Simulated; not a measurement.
All numbers below come from DFT PBE, scalar-relativistic, plane waves, PAW.

Structure of ScS:

```xyz
2
Lattice="0.0000 2.6090 2.6090 2.6090 0.0000 2.6090 2.6090 2.6090 0.0000" Properties=species:S:1:pos:R:3 pbc="T T T"
Sc    2.6090    2.6090    2.6090
S     0.0000    0.0000    0.0000
```

Cutoff 420 eV; k points 14×14×14 on the computed 2-atom cell (Γ-centred); Gaussian smearing, width 0.10 eV; no spin polarisation.

Levels along Γ–X–U | K–Γ–L–W–X, in eV from the Fermi level, sorted by energy at each point. Points in fractions of the primitive reciprocal vectors: Γ (0.000 0.000 0.000), X (0.500 0.000 0.500), U (0.625 0.250 0.625), K (0.375 0.375 0.750), L (0.500 0.500 0.500), W (0.500 0.250 0.750).
```
point k (1/Å, with 2π) band 7  band 8  band 9  band 10  band 11  band 12  band 13
    Γ             0.000   -3.04   -3.04   -0.32    -0.32    -0.32     0.16     0.16
    -             0.172   -3.19   -3.19   -0.44    -0.05    -0.05     0.20     0.60
    -             0.344   -3.50   -3.50   -0.75     0.31     0.58     0.58     1.20
    -             0.516   -3.80   -3.80   -1.15     0.47     1.30     1.30     1.68
    -             0.688   -4.03   -4.03   -1.55     0.65     1.85     1.85     2.15
    -             0.860   -4.16   -4.16   -1.87     0.82     2.12     2.12     2.58
    -             1.032   -4.24   -4.24   -2.07     0.95     2.19     2.19     2.78
    X             1.204   -4.26   -4.26   -2.14     0.99     2.19     2.19     2.58
    -             1.265   -4.32   -4.27   -2.08     1.03     2.18     2.19     2.58
    -             1.326   -4.50   -4.30   -1.92     1.12     2.16     2.18     2.56
    -             1.387   -4.74   -4.36   -1.69     1.27     2.13     2.17     2.53
    -             1.447   -5.02   -4.43   -1.42     1.47     2.09     2.15     2.49
    -             1.508   -5.30   -4.51   -1.13     1.72     2.03     2.12     2.43
    -             1.569   -5.59   -4.59   -0.82     1.96     2.00     2.08     2.37
    U             1.630   -5.85   -4.67   -0.49     1.87     2.04     2.29     2.31
    K             1.630   -5.85   -4.67   -0.49     1.87     2.04     2.29     2.31
    -             1.812   -5.76   -4.86    0.57     1.54     1.80     2.00     3.34
    -             1.995   -5.35   -4.89    1.13     1.43     1.48     1.72     4.20
    -             2.177   -4.83   -4.74    0.69     0.97     1.24     1.84     4.04
    -             2.360   -4.40   -4.25    0.29     0.49     0.83     1.30     2.94
    -             2.542   -3.89   -3.68   -0.04     0.09     0.38     0.74     1.68
    -             2.725   -3.33   -3.22   -0.25    -0.21    -0.07     0.34     0.62
    Γ             2.907   -3.04   -3.04   -0.32    -0.32    -0.32     0.16     0.16
    -             3.056   -3.22   -3.22   -0.23    -0.23    -0.21     0.39     0.39
    -             3.205   -3.61   -3.61   -0.02     0.00     0.00     0.99     0.99
    -             3.354   -4.05   -4.05    0.19     0.33     0.33     1.78     1.78
    -             3.503   -4.43   -4.43    0.47     0.73     0.73     2.62     2.62
    -             3.652   -4.73   -4.73    0.86     1.17     1.17     3.42     3.42
    -             3.801   -4.91   -4.91    1.39     1.53     1.53     2.89     4.08
    L             3.950   -4.97   -4.97    1.67     1.67     1.91     2.27     4.40
    -             4.072   -5.02   -4.96    1.48     1.66     1.87     2.55     4.22
    -             4.193   -5.14   -4.94    1.21     1.53     1.85     2.96     3.82
    -             4.315   -5.30   -4.93    1.01     1.27     1.91     2.97     3.33
    -             4.436   -5.48   -4.96    0.87     1.01     1.99     2.71     2.84
    -             4.558   -5.62   -5.05    0.79     0.83     2.07     2.39     2.46
    -             4.680   -5.71   -5.23    0.75     0.75     1.97     2.19     2.28
    W             4.801   -5.75   -5.39    0.74     0.74     1.85     2.19     2.22
    -             4.887   -5.55   -5.34    0.25     1.18     1.80     2.19     2.25
    -             4.973   -5.32   -5.21   -0.27     1.54     1.69     2.19     2.33
    -             5.059   -5.07   -5.00   -0.79     1.55     1.81     2.19     2.41
    -             5.145   -4.80   -4.75   -1.28     1.39     2.00     2.19     2.48
    -             5.231   -4.55   -4.51   -1.71     1.21     2.11     2.19     2.54
    -             5.317   -4.34   -4.32   -2.02     1.05     2.17     2.19     2.57
    X             5.404   -4.26   -4.26   -2.14     0.99     2.19     2.19     2.58
```

Spin polarisation was left out, and a magnetic state may lie lower.

Cost: a run of the PBE single point behind this (2 atoms in its input) took 17 s of wall time on one thread of Arm Neoverse V1. The command was `dft run input.yaml --threads 1 --pin off --max-ram 2560MiB --backend cpu --events-out ev --progress --plain --runs-dir out`. The host was shared, so the time is rough. The program was a development build.
